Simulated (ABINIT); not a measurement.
# CdO (Monteponite) (Fm-3m) in ABINIT: a series of runs

Aim: see how the results for CdO (Monteponite) move with the level of theory and the settings. Levels: SOGGA, LDA-VWN, LDA-PZ. Tasks: band structure, equation of state.

Program: ABINIT 10.8.3 (patched build). These are calculated values, not measurements. Logs are shortened: lines on timing, memory, paths and dates and some standing lists are left out, and cuts for length are marked. The log counts tension as positive stress, the text compression.

### Step 1. The structure

Symmetry: Fm-3m, No. 225, cubic system. Conventional cell: a = 4.699 Å, b = 4.699 Å, c = 4.699 Å, α = 90.00°, β = 90.00°, γ = 90.00°. Cd (site symmetry m-3m) has 6 O at 2.35 Å as nearest neighbours. Around O (site symmetry m-3m) lie 6 Cd at 2.35 Å.

### Step 2. Band structure, SOGGA

Input file run.abi:

```
ndtset 2

pp_dirpath "./"
pseudos "Cd.GGA_PBE-JTH.xml, O.GGA_PBE-JTH.xml"

acell 3*1.0 Angstrom
rprim
     0.0000000000     2.3495000000     2.3495000000
     2.3495000000     0.0000000000     2.3495000000
     2.3495000000     2.3495000000     0.0000000000
ntypat 2
znucl 48 8
natom 2
typat 1 2
xcart
     0.0000000000     0.0000000000     0.0000000000
     2.3495000000     2.3495000000     2.3495000000 Angstrom

ecut 23.0
pawecutdg 45.0

ixc -150130

occopt 3
tsmear 0.00183747

nstep 100

iomode 3
prtwf 0
prteig 0
prtebands 0
enunit 2
prtden1 1

kptopt1 1
ngkpt1 10 10 10
nshiftk1 1
shiftk1 0.0 0.0 0.0
nband1 13
tolvrs1 1.0e-9

iscf2 -2
getden2 1
nband2 17
nbdbuf2 2
tolwfr2 1.0e-12
kptopt2 -9
ndivsm2 6
prteig2 1
kptbounds2
     0.0000000000     0.0000000000     0.0000000000
     0.5000000000     0.0000000000     0.5000000000
     0.5000000000     0.2500000000     0.7500000000
     0.3750000000     0.3750000000     0.7500000000
     0.0000000000     0.0000000000     0.0000000000
     0.5000000000     0.5000000000     0.5000000000
     0.6250000000     0.2500000000     0.6250000000
     0.5000000000     0.2500000000     0.7500000000
     0.5000000000     0.5000000000     0.5000000000
     0.3750000000     0.3750000000     0.7500000000
```

Potentials or basis: JTH PAW PBE v2.0.

Run with:

```sh
$ abinit run.abi > log 2>&1
```

run.abo:

```text
.Version 10.8.3 of ABINIT
 DATASET    1 : space group Fm -3 m (#225); Bravais cF (face-center cubic)
================================================================================
 Values of the parameters that define the memory need for DATASET  1.
     intxc =       0    ionmov =       0      iscf =      17    lmnmax =      18
     lnmax =       6     mgfft =      30  mpssoang =       3    mqgrid =    3001
     natom =       2  nloc_mem =       2    nspden =       1   nspinor =       1
    nsppol =       1      nsym =      48    n1xccc =       1    ntypat =       2
    occopt =       3   xclevel =       2
       mpw =         938          nfft =       27000          nkpt =          47
 PAW method is used; the additional fine FFT grid is defined by:
   mgfftf=        40    nfftf =     64000
================================================================================
================================================================================

 DATASET    2 : space group Fm -3 m (#225); Bravais cF (face-center cubic)
================================================================================
 Values of the parameters that define the memory need for DATASET  2.
     intxc =       0    ionmov =       0      iscf =      -2    lmnmax =      18
     lnmax =       6     mgfft =      30  mpssoang =       3    mqgrid =    3001
     natom =       2  nloc_mem =       2    nspden =       1   nspinor =       1
    nsppol =       1      nsym =      48    n1xccc =       1    ntypat =       2
    occopt =       3   xclevel =       2
       mpw =         941          nfft =       27000          nkpt =         103
 PAW method is used; the additional fine FFT grid is defined by:
   mgfftf=        40    nfftf =     64000
================================================================================
================================================================================

--------------------------------------------------------------------------------
------------- Echo of variables that govern the present computation ------------
--------------------------------------------------------------------------------
 -outvars: echo values of preprocessed input variables --------
            acell      1.8897261259E+00  1.8897261259E+00  1.8897261259E+00 Bohr
              amu      1.12411000E+02  1.59994000E+01
             ecut      2.30000000E+01 Hartree
           enunit           2
           getden1          0
           getden2          1
             iscf1         17
             iscf2         -2
                       outvar_i_n : Printing only first  50 k-points.
              ixc     -150130
           jdtset        1    2
                       outvar_i_n : Printing only first  50 k-points.
           kptopt1          1
           kptopt2         -9
         kptrlatt       10    0    0      0   10    0      0    0   10
          kptrlen1     6.27898311E+01
          kptrlen2     3.00000000E+01
            natom           2
            nband1         13
            nband2         17
           nbdbuf1          0
           nbdbuf2          2
           ndtset           2
           ndivsm1          0
           ndivsm2          6
            ngfft          30      30      30
          ngfftdg          40      40      40
             nkpt1         47
             nkpt2        103
            nstep         100
             nsym          48
           ntypat           2
           occopt           3
        pawecutdg      4.50000000E+01 Hartree
         pawxcdev           0
        prtebands           0
           prteig1          0
           prteig2          1
            prtwf           0
            rprim      0.0000000000E+00  2.3495000000E+00  2.3495000000E+00
                       2.3495000000E+00  0.0000000000E+00  2.3495000000E+00
                       2.3495000000E+00  2.3495000000E+00  0.0000000000E+00
           shiftk1     0.00000000E+00  0.00000000E+00  0.00000000E+00
           shiftk2     5.00000000E-01  5.00000000E-01  5.00000000E-01
          spgroup         225
           tolvrs1     1.00000000E-09
           tolvrs2     0.00000000E+00
           tolwfr1     0.00000000E+00
           tolwfr2     1.00000000E-12
           tsmear      1.83747000E-03 Hartree
            typat      1  2
           useylm           1
                       outvars : Printing only first  50 k-points.
           xangst      0.0000000000E+00  0.0000000000E+00  0.0000000000E+00
                       2.3495000000E+00  2.3495000000E+00  2.3495000000E+00
            xcart      0.0000000000E+00  0.0000000000E+00  0.0000000000E+00
                       4.4399115328E+00  4.4399115328E+00  4.4399115328E+00
             xred      0.0000000000E+00  0.0000000000E+00  0.0000000000E+00
                       5.0000000000E-01  5.0000000000E-01  5.0000000000E-01
            znucl       48.00000    8.00000

[... 264 lines left out ...]
  1.6691E-01  1.6691E-01  1.6691E-01  1.9710E-01  5.7666E-01  7.3974E-01
  8.3634E-01  8.3634E-01  8.3634E-01  8.8269E-01  8.8269E-01
 Non-SCF case, kpt    2 (  0.02941  0.00000  0.02941), residuals and eigenvalues=
  2.22E-13  3.99E-13  2.04E-13  2.52E-13  2.38E-13  7.28E-13  8.99E-13  1.46E-13
  8.09E-13  5.14E-13  9.64E-13  4.15E-13  3.72E-13  9.13E-13  1.69E-13  8.22E-13
  6.32E-13
[... 696 lines left out ...]
 Non-SCF case, kpt  102 (  0.38750  0.38750  0.72500), residuals and eigenvalues=
  6.69E-13  3.91E-13  3.93E-13  8.17E-13  5.67E-14  2.48E-13  8.93E-13  7.22E-13
  2.85E-13  6.72E-14  2.84E-13  1.07E-13  5.90E-13  2.11E-13  7.90E-13  2.21E-13
  2.24E-06
 -3.9061E-01 -4.2745E-02 -2.7600E-02 -2.1833E-02 -2.4839E-03  2.8870E-04
  9.3325E-02  1.1363E-01  1.7756E-01  4.2433E-01  5.1016E-01  5.3421E-01
  5.7669E-01  6.8458E-01  7.9828E-01  9.8597E-01  1.0904E+00
 Non-SCF case, kpt  103 (  0.37500  0.37500  0.75000), residuals and eigenvalues=
  6.41E-13  1.69E-13  7.85E-13  3.49E-13  1.97E-13  3.45E-13  1.14E-13  2.60E-13
  7.89E-13  2.30E-13  2.61E-13  2.68E-13  6.89E-13  4.76E-13  8.12E-13  2.78E-13
  5.96E-05
 -3.9096E-01 -4.1957E-02 -2.4664E-02 -1.8989E-02 -1.8529E-03  1.7618E-03
  9.1296E-02  1.1103E-01  1.7125E-01  4.1487E-01  5.2742E-01  5.2792E-01
  5.7669E-01  6.8717E-01  7.8498E-01  9.9718E-01  1.1038E+00

--- !ResultsGS
iteration_state: {dtset: 2, }
comment   : Summary of ground state results
lattice_vectors:
- [  0.0000000,   4.4399115,   4.4399115, ]
- [  4.4399115,   0.0000000,   4.4399115, ]
- [  4.4399115,   4.4399115,   0.0000000, ]
lattice_lengths: [   6.27898,    6.27898,    6.27898, ]
lattice_angles: [ 60.000,  60.000,  60.000, ] # degrees, (23, 13, 12)
lattice_volume:   1.7504630E+02
convergence: {deltae:  0.000E+00, res2:  0.000E+00, residm:  9.997E-13, diffor:  0.000E+00, }
etotal    :  -6.35781816E+01
entropy   :   0.00000000E+00
fermie    :   2.25099260E-01
cartesian_stress_tensor: null
pressure_GPa: null
xred      :
- [  0.0000E+00,   0.0000E+00,   0.0000E+00, Cd]
- [  5.0000E-01,   5.0000E-01,   5.0000E-01,  O]
cartesian_forces: null
force_length_stats: {min: null, max: null, mean: null, }
...

 Integrated electronic density in atomic spheres:
 ------------------------------------------------
 Atom  Sphere_radius  Integrated_density
    1        2.50234         10.41784918
    2        1.41465          4.44456601

================================================================================

 ----iterations are completed or convergence reached----

 Mean square residual over all n,k,spin=   43.051E-14; max=  99.971E-14
 reduced coordinates (array xred) for    2 atoms
       0.000000000000      0.000000000000      0.000000000000
       0.500000000000      0.500000000000      0.500000000000

 cartesian coordinates (angstrom) at end:
    1      0.00000000000000     0.00000000000000     0.00000000000000
    2      2.34950000000000     2.34950000000000     2.34950000000000
 length scales=  1.889726125908  1.889726125908  1.889726125908 bohr
              =  1.000000000000  1.000000000000  1.000000000000 angstroms
 Eigenvalues (hartree) for nkpt= 103  k points:
 kpt#   1, nband= 17, wtk=  1.00000, kpt=  0.0000  0.0000  0.0000 (reduced coord)
  -0.41927   -0.02471   -0.02471   -0.02471   -0.01339   -0.01339    0.16691    0.16691
   0.16691    0.19710    0.57666    0.73974    0.83634    0.83634    0.83634    0.88269
   0.88269
 kpt#   2, nband= 17, wtk=  1.00000, kpt=  0.0294  0.0000  0.0294 (reduced coord)
  -0.41896   -0.02486   -0.02459   -0.02459   -0.01421   -0.01331    0.16080    0.16684
   0.16684    0.20528    0.57667    0.73586    0.82592    0.82592    0.84203    0.87201
   0.89476
 kpt#   3, nband= 17, wtk=  1.00000, kpt=  0.0588  0.0000  0.0588 (reduced coord)
  -0.41806   -0.02533   -0.02425   -0.02425   -0.01657   -0.01306    0.15034    0.16661
   0.16661    0.22180    0.57667    0.72625    0.80705    0.80705    0.84500    0.85706
   0.91857
 kpt#   4, nband= 17, wtk=  1.00000, kpt=  0.0882  0.0000  0.0882 (reduced coord)
  -0.41662   -0.02608   -0.02367   -0.02367   -0.02018   -0.01265    0.14063    0.16616
   0.16616    0.24111    0.57668    0.71417    0.78785    0.78785    0.80963    0.87816
   0.94601
 kpt#   5, nband= 17, wtk=  1.00000, kpt=  0.1176  0.0000  0.1176 (reduced coord)
[... 380 lines left out ...]
  -0.39010   -0.04597   -0.03397   -0.02969   -0.00336   -0.00314    0.08678    0.13840
   0.19083    0.44148    0.47525    0.55341    0.57670    0.67669    0.83132    0.97457
   1.04752
 kpt# 101, nband= 17, wtk=  1.00000, kpt=  0.4000  0.4000  0.7000 (reduced coord)
  -0.39033   -0.04403   -0.03075   -0.02552   -0.00300   -0.00153    0.09034    0.12446
   0.18417    0.43373    0.49225    0.54268    0.57669    0.68110    0.81375    0.97832
   1.07149
 kpt# 102, nband= 17, wtk=  1.00000, kpt=  0.3875  0.3875  0.7250 (reduced coord)
  -0.39061   -0.04275   -0.02760   -0.02183   -0.00248    0.00029    0.09333    0.11363
   0.17756    0.42433    0.51016    0.53421    0.57669    0.68458    0.79828    0.98597
   1.09042
 kpt# 103, nband= 17, wtk=  1.00000, kpt=  0.3750  0.3750  0.7500 (reduced coord)
  -0.39096   -0.04196   -0.02466   -0.01899   -0.00185    0.00176    0.09130    0.11103
   0.17125    0.41487    0.52742    0.52792    0.57669    0.68717    0.78498    0.99718
   1.10378
 Eigenvalues (   eV  ) for nkpt= 103  k points:
 kpt#   1, nband= 17, wtk=  1.00000, kpt=  0.0000  0.0000  0.0000 (reduced coord)
 -11.40888   -0.67229   -0.67229   -0.67229   -0.36445   -0.36445    4.54195    4.54195
   4.54195    5.36343   15.69184   20.12940   22.75788   22.75788   22.75788   24.01913
  24.01913
 kpt#   2, nband= 17, wtk=  1.00000, kpt=  0.0294  0.0000  0.0294 (reduced coord)
 -11.40057   -0.67654   -0.66920   -0.66920   -0.38671   -0.36216    4.37562    4.53998
   4.53998    5.58602   15.69201   20.02377   22.47433   22.47433   22.91277   23.72857
  24.34761
 kpt#   3, nband= 17, wtk=  1.00000, kpt=  0.0588  0.0000  0.0588 (reduced coord)
 -11.37609   -0.68913   -0.65988   -0.65988   -0.45099   -0.35534    4.09082    4.53356
   4.53356    6.03544   15.69202   19.76235   21.96104   21.96104   22.99370   23.32180
  24.99555
 kpt#   4, nband= 17, wtk=  1.00000, kpt=  0.0882  0.0000  0.0882 (reduced coord)
 -11.33677   -0.70959   -0.64397   -0.64397   -0.54912   -0.34415    3.82685    4.52133
   4.52133    6.56083   15.69220   19.43353   21.43838   21.43838   22.03104   23.89587
  25.74211
 kpt#   5, nband= 17, wtk=  1.00000, kpt=  0.1176  0.0000  0.1176 (reduced coord)
[... 381 lines left out ...]
   5.19286   12.01318   12.93210   15.05902   15.69271   18.41372   22.62139   26.51936
  28.50451
 kpt# 101, nband= 17, wtk=  1.00000, kpt=  0.4000  0.4000  0.7000 (reduced coord)
 -10.62148   -1.19803   -0.83671   -0.69432   -0.08150   -0.04170    2.45833    3.38667
   5.01162   11.80238   13.39482   14.76704   15.69266   18.53363   22.14339   26.62139
  29.15675
 kpt# 102, nband= 17, wtk=  1.00000, kpt=  0.3875  0.3875  0.7250 (reduced coord)
 -10.62910   -1.16316   -0.75103   -0.59410   -0.06759    0.00786    2.53951    3.09213
   4.83177   11.54658   13.88217   14.53648   15.69257   18.62834   21.72234   26.82949
  29.67182
 kpt# 103, nband= 17, wtk=  1.00000, kpt=  0.3750  0.3750  0.7500 (reduced coord)
 -10.63849   -1.14170   -0.67113   -0.51673   -0.05042    0.04794    2.48428    3.02124
   4.66007   11.28926   14.35170   14.36551   15.69256   18.69890   21.36030   27.13475
  30.03537

== END DATASET(S) ==============================================================
================================================================================

 -outvars: echo values of variables after computation  --------
            acell      1.8897261259E+00  1.8897261259E+00  1.8897261259E+00 Bohr
           etotal1    -6.3578181579E+01
            fcart1    -0.0000000000E+00 -0.0000000000E+00 -0.0000000000E+00
                      -0.0000000000E+00 -0.0000000000E+00 -0.0000000000E+00
            rprim      0.0000000000E+00  2.3495000000E+00  2.3495000000E+00
                       2.3495000000E+00  0.0000000000E+00  2.3495000000E+00
                       2.3495000000E+00  2.3495000000E+00  0.0000000000E+00
           strten1     7.1607005656E-05  7.1607005656E-05  7.1607005656E-05
                       0.0000000000E+00  0.0000000000E+00  0.0000000000E+00
           xangst      0.0000000000E+00  0.0000000000E+00  0.0000000000E+00
                       2.3495000000E+00  2.3495000000E+00  2.3495000000E+00
             xred      0.0000000000E+00  0.0000000000E+00  0.0000000000E+00
                       5.0000000000E-01  5.0000000000E-01  5.0000000000E-01
 Calculation completed.
```

Run time: 84 s. Hardware: 1 thread of Arm Neoverse V1, shared host; peak memory 0.12 GiB.

What came out:

```
Free energy                                           : -1730.0505 eV
Pressure                                              : -2.1 GPa
Band gap on the k mesh                                : none (metal or under the smearing width)
Valence electrons inside the program's atomic spheres : Cd 10.42; O 4.44
```

Levels at the corners of the path, in eV from the Fermi level:
```tsv
point	band 7	band 8	band 9	band 10	band 11	band 12
Γ	-1.58	-1.58	-1.58	-0.76	9.57	14.00
X	-4.63	-2.57	-2.57	3.61	8.15	9.57
W	-3.23	-3.23	-2.08	5.76	8.53	8.53
K	-3.64	-3.10	-1.47	5.16	8.23	8.24
Γ	-1.58	-1.58	-1.58	-0.76	9.57	14.00
L	-4.00	-0.16	-0.16	3.99	7.07	9.57
U	-3.64	-3.10	-1.47	5.16	8.23	8.24
W	-3.23	-3.23	-2.08	5.76	8.53	8.53
L	-4.00	-0.16	-0.16	3.99	7.07	9.57
K	-3.64	-3.10	-1.47	5.16	8.23	8.24
```

Caveat: the PAW data sets were made with another functional, which shifts forces and pressure a little; this crystal is a semiconductor, whose small gap the functional closes, so the metal is an error of the method.

(Part 1 of 2 ends here.)
